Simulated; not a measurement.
# ScAs, space group Fm-3m: a test of the smearing width

Computed with the program's Python interface.

Interactive session:
```pycon
>>> import dft as az
>>> import pandas as pd
>>> from pymatgen.core import Lattice, Structure
>>> from pymatgen.io.ase import AseAtomsAdaptor
>>> pmg_structure = Structure(
...     Lattice([[0.0, 2.732, 2.732], [2.732, 0.0, 2.732], [2.732, 2.732, 0.0]]),
...     ['Sc', 'As'],
...     [
...         [0.0, 0.0, 0.0],
...         [0.5, 0.5, 0.5],
...     ],
... )
>>> structure = az.Crystal.from_ase(AseAtomsAdaptor.get_atoms(pmg_structure))
>>> structure.resolved().sites[-1]
Site(symbol='As', position=(0.5, 0.5, 0.5), moment=None, axis=None, held=None, saved=None)
>>> base = (
...     structure.calculation()
...     .functional('pbe')
...     .kpoints(spacing=0.26)
... )
>>> rows = []
>>> for value in [0.5, 0.3, 0.2, 0.1]:
...     report = base.occupations('cold', width=value).run(threads=1, backend='cpu').report
...     rows.append((value, report['free_energy_ev'] / len(report['lattice']['sites']), report['n_iterations'], report['n_kpoints']))
...
DeckWarning: basis.ecutwfc = 420 eV, auto-derived from the records' recommended cutoffs: set by Sc (normal level)
>>> table = pd.DataFrame(rows, columns=['width (eV)', 'F/atom (eV)', 'iterations', 'k-points'])
>>> table.round(5)
   width (eV)  F/atom (eV)  iterations  k-points
0         0.5  -3497.35043           6        29
1         0.3  -3497.35335           5        29
2         0.2  -3497.35308           5        29
3         0.1  -3497.35303           4        29
>>> # the last row is the reference
>>> for row in rows[:-1]:
...     shift = 1000 * (row[1] - rows[-1][1])
...     print(f'{row[0]}: {shift:+.2f} meV/atom' + ('  (within 5 meV)' if abs(shift) < 5 else ''))
...
0.5: +2.59 meV/atom  (within 5 meV)
0.3: -0.32 meV/atom  (within 5 meV)
0.2: -0.06 meV/atom  (within 5 meV)
```

Going from 0.1 to 0.5 eV changes F by +2.6 meV an atom. This scheme is built to cancel the term in the square of the width, so the shifts stay small and are partly the mesh's error.

For a metal this k-point mesh is coarse: on a finer one energies can move by several to tens of meV an atom and pressures by half a GPa or more, differences at one mesh by less. The narrowest width needs the finest mesh, so the last row is no converged reference. The structure is a deposited one; some such entries were measured under pressure or heat, so a shift against it needn't be the functional's error alone. Warnings are shown shortened and without file and line. Run time: 3.1 s on 1 thread of Intel(R) Xeon(R) 6975P-C (Granite Rapids) (shared host), peak memory 0.48 GiB.

(Lines on the test bed's own set-up are left out of the output.)
